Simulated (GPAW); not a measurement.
Crystal: CdSe (Cadmoselite).

```
CELL_PARAMETERS angstrom
4.30000 0.00000 0.00000
-2.15000 3.72391 0.00000
0.00000 0.00000 7.02000
ATOMIC_POSITIONS crystal
Cd 0.66667 0.33333 0.50000
Cd 0.33333 0.66667 0.00000
Se 0.66667 0.33333 0.88500
Se 0.33333 0.66667 0.38500
```

* Program: GPAW 26.7.0
* Task: relaxation of cell and atoms
* Functional: BLYP
* Dispersion: D3(BJ)
* Potentials or basis: PAW data sets generated in the run's folder for this functional
* Cutoff: 600 eV
* Basis: pw
* k mesh: 5 × 5 × 3
* Occupations: fermi-dirac, width 0.05 eV
* Spin: no spin polarisation

At the start: pressure 0.9 GPa; volume 28.10 Å³/atom.

Question: Where does the relaxation end?

Answer: Over 13 steps the energy falls by 6.8 meV/atom and the volume is 28.54 Å³/atom (+1.6 %); space group P6_3mc (No. 186, to 0.05 Å).

The path:
```tsv
step	energy change (eV)	largest force (eV/Å)	pressure (GPa)	volume (Å³)
1	0.0000	0.3073	0.92	112.41
2	-0.0072	0.2627	0.80	112.60
3	-0.0251	0.0153	0.21	113.73
4	-0.0253	0.0035	0.21	113.72
5	-0.0256	0.0194	0.16	113.83
6	-0.0261	0.0326	0.03	114.13
7	-0.0263	0.0281	-0.08	114.38
8	-0.0264	0.0178	-0.13	114.50
9	-0.0265	0.0076	-0.15	114.53
10	-0.0267	0.0057	-0.14	114.51
11	-0.0269	0.0159	-0.10	114.41
12	-0.0270	0.0138	-0.04	114.25
13	-0.0271	0.0048	0.00	114.17
```

Final structure:
```cif
data_structure
_symmetry_space_group_name_H-M 'P 1'
_symmetry_Int_Tables_number 1
_cell_length_a 4.3158
_cell_length_b 4.3158
_cell_length_c 7.0778
_cell_angle_alpha 90.000
_cell_angle_beta 90.000
_cell_angle_gamma 120.000
_cell_volume 114.17
loop_
_atom_site_label
_atom_site_type_symbol
_atom_site_fract_x
_atom_site_fract_y
_atom_site_fract_z
_atom_site_occupancy
Cd1 Cd 0.66667 0.33333 0.50550 1
Cd2 Cd 0.33333 0.66667 0.00549 1
Se1 Se 0.66667 0.33333 0.87946 1
Se2 Se 0.33333 0.66667 0.37948 1
```

Caveat: the real-space grid changes only in steps as the cell moves.

Run time: the BLYP+D3(BJ) cell relaxation behind this (4 atoms in its input) took 4 min on one thread of Intel Xeon Platinum 8259CL (Skylake/Cascade Lake). The host was shared with other jobs, which can slow a run.
